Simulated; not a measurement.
Input and command of a calculation (plane waves; scalar-relativistic PAW potentials unless the input names others):

```yaml
crystal:
  lattice:
    - [1.4935727071, 0.8623146045, 6.2068538333]
    - [-1.4935727071, 0.8623146045, 6.2068538333]
    - [0.0, -1.724629209, 6.2068538333]
  atoms:
    - { symbol: Cr, position: [0.5, 0.5, 0.5], spin: 2.64 }
    - { symbol: Ag, position: [0.0, 0.0, 0.0] }
    - { symbol: O, position: [0.1133850164, 0.1133850164, 0.1133850164] }
    - { symbol: O, position: [0.8866149836, 0.8866149836, 0.8866149836] }
basis:
  ecutwfc: 420
kpoints:
  mp_grid: { grid: [12, 12, 12] }
hamiltonian:
  xc: pbe
  dispersion: d3bj
scf:
  max_iter: 100
output:
  forces: true
  eigenvalues: true
  stress: true
magnetization:
  spin_polarized: true
```

```bash
dft run input.yaml --threads 1 --pin off --max-ram 2560MiB --backend cpu --events-out ev --progress --plain --runs-dir out
```

Problem. What is wrong with this input?

Solution. The program refuses it, because of no occupation method (scf.occupations: {"method": "gaussian", "width": 0.02} → not typed). With the sound run's settings it is accepted.

Abridged log:
```
Error: YAML parse error: `scf.occupations.method` is required: fixed only where the cell keeps a band gap throughout the run, explicit beside scf.occupations.values (under evaluate: without them), else a smearing such as fermi_dirac (scf.occupations.width is optional; its entry in the input reference gives the default)
```